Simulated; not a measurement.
**Ca2Sn with a Ca vacancy: gradients before and after relaxing the atoms**

Start: a supercell of Ca2Sn (space group Pnma) built from a computed structure from the Materials Project (it need not be an observed phase), with all atoms left at the host's positions.

```cif
data_structure
_symmetry_space_group_name_H-M 'P 1'
_symmetry_Int_Tables_number 1
_cell_length_a 10.8199
_cell_length_b 12.4300
_cell_length_c 9.4223
_cell_angle_alpha 57.396
_cell_angle_beta 75.415
_cell_angle_gamma 47.189
_cell_volume 769.61
loop_
_atom_site_label
_atom_site_type_symbol
_atom_site_fract_x
_atom_site_fract_y
_atom_site_fract_z
_atom_site_occupancy
Ca1 Ca 0.16809 0.26155 0.58191 1
Ca2 Ca 0.66809 0.76155 0.08191 1
Ca3 Ca 0.33191 0.23845 0.91809 1
Ca4 Ca 0.83191 0.73845 0.41809 1
Ca5 Ca 0.23845 0.83191 0.51155 1
Ca6 Ca 0.73845 0.33191 0.01155 1
Ca7 Ca 0.26155 0.66809 0.98845 1
Ca8 Ca 0.76155 0.16809 0.48845 1
Ca9 Ca 0.79491 0.02223 0.95509 1
Ca10 Ca 0.20509 0.97777 0.04491 1
Ca11 Ca 0.70509 0.47777 0.54491 1
Ca12 Ca 0.47777 0.20509 0.27223 1
Ca13 Ca 0.97777 0.70509 0.77223 1
Ca14 Ca 0.02223 0.29491 0.22777 1
Ca15 Ca 0.52223 0.79491 0.72777 1
Sn16 Sn 0.44559 0.94512 0.30441 1
Sn17 Sn 0.94559 0.44512 0.80441 1
Sn18 Sn 0.05441 0.55488 0.19559 1
Sn19 Sn 0.55441 0.05488 0.69559 1
Sn20 Sn 0.05488 0.05441 0.69512 1
Sn21 Sn 0.55488 0.55441 0.19512 1
Sn22 Sn 0.44512 0.44559 0.80488 1
Sn23 Sn 0.94512 0.94559 0.30488 1
```

Atoms are numbered from 1 in the order listed; like atoms form one site, named after its first atom.

Level of theory: DFT, PBE, plane waves and PAW, scalar-relativistic, 420 eV cutoff, Γ-centred 3×3×3 k-points, Fermi–Dirac smearing 0.01 eV, cell charge -2.

The largest force at the start is 0.42 eV/Å. Relaxing the ions at fixed cell moves them by 0.298 Å at most (atom 7, Ca) and 0.165 Å rms.

```json
{"site": "Ca3", "atom": "3", "moved (Å)": "0.232", "first shell before": "4 Sn at 3.15–3.25 Å, 7 Ca at 3.74–3.85 Å", "first shell after": "4 Sn at 3.13–3.35 Å, 7 Ca at 3.71–3.97 Å", "V_zz before (10²¹ V/m²)": "0.93", "η before": "0.54"}
{"site": "Ca5", "atom": "5", "moved (Å)": "0.201", "first shell before": "4 Sn at 3.15–3.25 Å, 7 Ca at 3.74–3.85 Å", "first shell after": "4 Sn at 3.10–3.36 Å; also 2 Ca at 3.74 Å", "V_zz before (10²¹ V/m²)": "1.27", "η before": "0.05"}
{"site": "Ca6", "atom": "6", "moved (Å)": "0.143", "first shell before": "4 Sn at 3.15–3.25 Å, 8 Ca at 3.74–3.85 Å", "first shell after": "4 Sn at 3.07–3.19 Å, 8 Ca at 3.59–3.81 Å", "V_zz before (10²¹ V/m²)": "1.50", "η before": "0.12"}
{"site": "Ca7", "atom": "7", "moved (Å)": "0.298", "first shell before": "4 Sn at 3.15–3.25 Å, 7 Ca at 3.74–3.85 Å", "first shell after": "4 Sn at 3.11–3.33 Å; also 2 Ca at 3.70–3.72 Å", "V_zz before (10²¹ V/m²)": "0.97", "η before": "0.29"}
{"site": "Sn16", "atom": "16", "moved (Å)": "0.063", "first shell before": "9 Ca at 3.15–3.69 Å", "first shell after": "9 Ca at 3.21–3.75 Å", "V_zz before (10²¹ V/m²)": "2.08", "η before": "0.45"}
{"site": "Sn17", "atom": "17", "moved (Å)": "0.135", "first shell before": "9 Ca at 3.15–3.69 Å", "first shell after": "9 Ca at 3.14–3.52 Å", "V_zz before (10²¹ V/m²)": "-6.60", "η before": "0.30"}
{"site": "Sn18", "atom": "18", "moved (Å)": "0.185", "first shell before": "8 Ca at 3.15–3.69 Å", "first shell after": "8 Ca at 3.08–3.84 Å", "V_zz before (10²¹ V/m²)": "-6.32", "η before": "0.32"}
{"site": "Sn20", "atom": "20", "moved (Å)": "0.113", "first shell before": "9 Ca at 3.15–3.69 Å", "first shell after": "9 Ca at 3.21–3.71 Å", "V_zz before (10²¹ V/m²)": "2.96", "η before": "0.45"}
{"site": "Sn21", "atom": "21", "moved (Å)": "0.143", "first shell before": "8 Ca at 3.15–3.69 Å", "first shell after": "8 Ca at 3.05–3.62 Å", "V_zz before (10²¹ V/m²)": "4.51", "η before": "0.93"}
{"site": "Sn22", "atom": "22", "moved (Å)": "0.172", "first shell before": "8 Ca at 3.15–3.69 Å", "first shell after": "8 Ca at 3.07–3.67 Å", "V_zz before (10²¹ V/m²)": "-3.75", "η before": "0.53"}
```

**Question.** How do the gradients change?

**Answer.** 

```tsv
site	atom	V_zz after	η after	change of V_zz
Ca3	3	-1.41	0.90	–
Ca5	5	1.79	0.56	+0.52
Ca6	6	1.06	0.34	-0.44
Ca7	7	1.70	0.97	+0.73
Sn16	16	-2.45	0.69	-4.53
Sn17	17	-4.92	0.81	+1.68
Sn18	18	-7.14	0.21	-0.82
Sn20	20	-1.98	0.66	–
Sn21	21	-4.93	0.97	–
Sn22	22	-6.51	0.56	-2.76
```

The largest change of V_zz along a kept axis is on Sn16, from 2.08 to -2.45. In per cent, |V_zz| changes by -29 to +76 on Ca, -25 to +73 on Sn (all sites that start above 0.5, bar those whose gradient vanishes or changes sign or whose main axis turns by over 40°). Where |V_zz| stays above 0.1 and the axes keep their order, η moves most on Ca7, from 0.29 to 0.97. On Sn16 V_xx and V_yy change places (or their axes turn by over 50°), so the two values of η hide a larger change. V_zz changes sign on Sn16 (axis turned by 34°). On Sn21, Sn20, Ca3 the largest principal value lies along another axis in the second run, so the two V_zz can't be compared directly. The table leaves out 7 of the 17 sites, with |V_zz| up to 1.75; their tensors move by 0.71 at most along any direction. The statements above cover all sites. The host's own positions weren't relaxed first, so part of the change far from the defect can be the host's relaxation.

The defect repeats with the cell of 23 atoms, so it feels its images: sites between two images don't show the values beside a lone defect, and zeros or small values of η there can come from the images' arrangement. Ca and Sn carry a gradient in the pure host already, so the values there aren't the defect's effect alone. A uniform background compensates the cell's charge. Without spin–orbit coupling (the program notes it for Sn) the gradients can shift by some per cent, and by up to a factor of two, as the program warns.
Before: With a gap of 0.1 eV on this mesh, small gradients can still move by 0.1 × 10²¹ V/m² or more as the k-mesh gets denser. The neighbours have not yet relaxed around the defect (largest force 0.42 eV/Å), so a real crystal will differ.
After: With a gap of 0.2 eV on this mesh, small gradients can still move by 0.1 × 10²¹ V/m² or more as the k-mesh gets denser.

Time and hardware: of two timed runs behind this (inputs of 23 atoms), the shorter took 81 s of wall time and the longer 3.2 min, on 4 threads of Arm Neoverse V1. Launch command: `dft run input.yaml --threads 4 --pin off --max-ram 8192MiB --backend cpu --events-out ev --progress --plain --runs-dir out`. The machines were shared, and the program was a development build.
